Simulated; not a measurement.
A relaxed cell of InSb is given with its symmetry left out. It was relaxed at this level from a cell as deposited in COD.

Computed with an electronic-structure code, DFT PBE, scalar-relativistic, plane waves, PAW. Cutoff 420 eV, Γ-centred mesh, Gaussian smearing, no spin polarisation.

```
In Sb
1.0
     3.09326    0.00000    0.00000
     0.00000    3.09326    0.00000
     0.00000    0.00000    6.21430
In Sb
1 1
Direct
  0.00000 0.00000 0.00000
  0.00000 0.00000 0.50000
```

The zero of energy is the elements' standard structures at the same level; no fitted shifts are applied.

Q: Find its symmetry and describe it.

A: P4/mmm (No. 123). Conventional cell: a = 3.093 Å, c = 6.214 Å. In is surrounded by 4 In at 3.09 Å and 2 Sb at 3.11 Å; Sb has 4 Sb at 3.09 Å and 2 In at 3.11 Å.

Q: How far does it lie from the elements in energy?

A: +0.06 eV/atom. A positive value: parting into the elements would lower its energy.

Q: Is it a metal?

A: Yes, bands cross the Fermi level on the 18×18×10 mesh.

The last run used an 18×18×10 mesh (in the run's order of axes) for its 2-atom cell and Gaussian smearing of 0.10 eV. These runs have no spin–orbit coupling, which can matter for Sb. Symmetry constrained the relaxation, so the result can be a saddle point. Another cell of InSb relaxed alike, in F-43m (a cell as deposited in COD), lies 191 meV/atom lower, so this cell isn't the stable form at this level.

Wall times with 2 atoms in the input, where recorded: PBE single point, 1.9 s; PBE cell relaxation (3 runs), 15 to 41 s each. They ran on one thread of Intel Xeon 6975P-C (Granite Rapids). Launch command: `dft run input.yaml --threads 1 --pin off --max-ram 2560MiB --backend cpu --events-out ev --progress --plain --runs-dir out`. The times give a sense of scale, and aren't a controlled comparison. The hosts were shared, and the program was a development build.
